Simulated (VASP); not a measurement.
Runs of VASP 6.6.1 on HgPd (Potarite). It takes space group P4/mmm (No. 123, tetragonal). Conventional cell: a = 3.088 Å, b = 3.088 Å, c = 3.791 Å, α = 90.00°, β = 90.00°, γ = 90.00°. Hg (site symmetry 4/mmm) is surrounded by 8 Pd at 2.89 Å and 4 Hg at 3.09 Å. Pd (site symmetry 4/mmm) has 8 Hg at 2.89 Å and 4 Pd at 3.09 Å as nearest neighbours. 

| task | cell | k mesh | cutoff (eV) | gap on the mesh (eV) | pressure (GPa) | relaxed volume (Å³/atom) |
| --- | --- | --- | --- | --- | --- | --- |
| single point | P4/mmm, 18.07 Å³/atom | 6 × 6 × 6 | 520 | none | 0.5 | - |
| relaxation of cell and atoms | relaxed | 14 × 14 × 12 | 600 | none | 0.0 | (a) |
| relaxation of cell and atoms | relaxed | 6 × 6 × 6 | 600 | none | 0.0 | 18.15 |
| single point | P4/mmm, 17.99 Å³/atom | 14 × 14 × 12 | 520 | none | 0.7 | - |

Alike in all rows: level PBE; potentials or basis VASP PAW PBE potentials, release 64 (Hg, Pd); no spin polarisation; smearing gaussian 0.1 eV.

Question: Estimate the missing entries.

Answer: (a) 18.11.

A k mesh can miss the band edges, and the runs leave out spin-orbit coupling on Hg, Pd.

A gap of «none» marks a metal or a gap under the smearing width.

Wall-clock times with 2 atoms in the input: PBE single point (2 runs), 7.6 to 36 s each; PBE cell relaxation (2 runs), 27 s to 3.5 min each. They ran on one MPI rank of Intel Xeon 6975P-C (Granite Rapids). Launch command: `mpirun -np 1 vasp_std > vasp.out`. The times give a sense of scale, and aren't a controlled comparison. The hosts were shared, so the times are rough.
